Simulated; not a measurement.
VH2:

```
V H
1.0
     0.00000    2.13550    2.13550
     2.13550    0.00000    2.13550
     2.13550    2.13550    0.00000
V H
1 2
Direct
  0.00000 0.00000 0.00000
  0.75000 0.75000 0.75000
  0.25000 0.25000 0.25000
```

Base run:

* Program: an electronic-structure code
* Functional: PBEsol
* Potentials or basis: built-in PAW
* Cutoff: 420 eV (not typed: the program's choice for these potentials)
* k mesh: 11 × 11 × 11
* Occupations: gaussian, width 0.02 eV
* Spin: collinear spin, ferromagnetic start
* Starting moments: [2.0, 0.0, 0.0] μB

Its results: band gap on the k mesh none (metal or under the smearing width); pressure -12.4 GPa; net moment 0.10 μB per cell; site moments V +0.07; H +0.00 μB.

Problem. The run is repeated on the same cell with these changes: functional from PBEsol to PBE. What comes out?

Solution. Band gap on the k mesh none (metal or under the smearing width); pressure -6.9 GPa; net moment 0.11 μB per cell; site moments V +0.08; H +0.00 μB.

PBE binds less tightly than PBEsol, so the same cell stands under more pressure.

Caveats: the starting moments weren't kept; the PAW data sets come from PBE, with cores solved anew for the run's functional, which leaves a small shift of forces and pressure (some runs).

Wall times with 3 atoms in the input: PBE single point, 1.3 s; PBEsol single point, 1.7 s. They ran on 2 threads of Arm Neoverse V2. Launch command: `dft run input.yaml --threads 2 --pin off --max-ram 5632MiB --backend cpu --events-out ev --progress --plain --runs-dir out`. This isn't a like-for-like benchmark. The hosts were shared with other jobs. The program was a development build.
